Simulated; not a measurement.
Take a crystal in which Li has been replaced by Rb on all its sites, with the cell rescaled by a rough guess (in some cases also distorted within its space group) and nothing relaxed:

```xyz
2
Lattice="0.0000 2.6287 2.6287 2.6287 0.0000 2.6287 2.6287 2.6287 0.0000" Properties=species:S:1:pos:R:3 pbc="T T T"
Rb    0.0000    0.0000    0.0000
H     2.6287    2.6287    2.6287
```

Method: DFT PBEsol, scalar-relativistic, plane waves, PAW.

Cutoff 420 eV; k points 10×10×10 on the computed 2-atom cell (Γ-centred); Gaussian smearing, width 0.02 eV; no spin polarisation.

**Question.** Will this cell want to expand or contract, and how hard?

**Answer.** The pressure is 8.8 GPa (positive in compression), so the cell would expand.

**Question.** Is it a metal on this mesh?

**Answer.** No: the gap is 2.11 eV, the least direct gap 2.11 eV.

**Question.** What is its energy against the elements in their standard states?

**Answer.** -0.023 eV/atom at this unrelaxed geometry, with the elements in the same functional.

Timing: 3 timed runs behind this took 1.3 to 3.8 s of wall time each, on 1 to 4 threads (processor not recorded). Among them: PBEsol single point, 2.3 s on one thread. The program was a development build.
